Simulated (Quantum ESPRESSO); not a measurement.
CuPd:

```
CELL_PARAMETERS angstrom
1.35458 0.78207 4.21895
-1.35458 0.78207 4.21895
0.00000 -1.56413 4.21895
ATOMIC_POSITIONS crystal
Pd 0.50000 0.50000 0.50000
Cu 0.00000 0.00000 0.00000
```

The cell comes from a database or a generator and needn't be the stable form of this composition.

| Item | Value |
| --- | --- |
| Program | Quantum ESPRESSO 7.5 |
| Task | relaxation of cell and atoms |
| Functional | PBEsol |
| Dispersion | D4 |
| Potentials or basis | GBRV 1.5 PBEsol |
| Cutoff | 762 eV |
| Density cutoff | 6095 eV |
| k mesh | 8 × 8 × 8 |
| Occupations | fermi-dirac, width 0.05 eV |
| Spin | no spin polarisation |

At the start: pressure -6.5 GPa; volume 13.41 Å³/atom.

Problem. How do energy, volume and symmetry change on relaxing?

Solution. Over 16 steps the energy falls by 9.5 meV/atom and the volume is 12.94 Å³/atom (-3.5 %); space group R-3m (No. 166, to 0.05 Å).

Step by step:
```
step  energy change (eV)  largest force (eV/Å)  pressure (GPa)  volume (Å³)
   1              0.0000                0.0000           -6.47        26.82
   2             -0.0076                0.0000           -5.13        26.60
   3             -0.0164                0.0000           -2.61        26.22
   4             -0.0185                0.0000            0.75        25.76
   5             -0.0186                0.0000            0.71        25.76
   6             -0.0187                0.0000            0.62        25.77
   7             -0.0188                0.0000            0.49        25.79
   8             -0.0189                0.0000            0.34        25.81
   9             -0.0189                0.0000            0.17        25.83
  10             -0.0190                0.0000            0.00        25.86
  11             -0.0191                0.0000           -0.16        25.88
  12             -0.0191                0.0000           -0.16        25.88
  13             -0.0191                0.0000           -0.16        25.88
  14             -0.0191                0.0000           -0.15        25.87
  15             -0.0191                0.0000           -0.15        25.87
  16             -0.0191                0.0000           -0.14        25.87
```

Final structure:
```
CELL_PARAMETERS angstrom
1.33674 0.77177 4.17963
-1.33674 0.77177 4.17963
0.00000 -1.54353 4.17963
ATOMIC_POSITIONS crystal
Pd 0.50000 0.50000 0.50000
Cu 0.00000 0.00000 0.00000
```

Caveat: the k mesh is coarse; pairwise dispersion overbinds metals, which lowers pressure and volume.

Run time: the PBEsol+D4 cell relaxation behind this (2 atoms in its input) took 6.6 min of wall time on 2 MPI ranks of AMD EPYC 9R45 (Zen 5). The host was shared with other jobs.
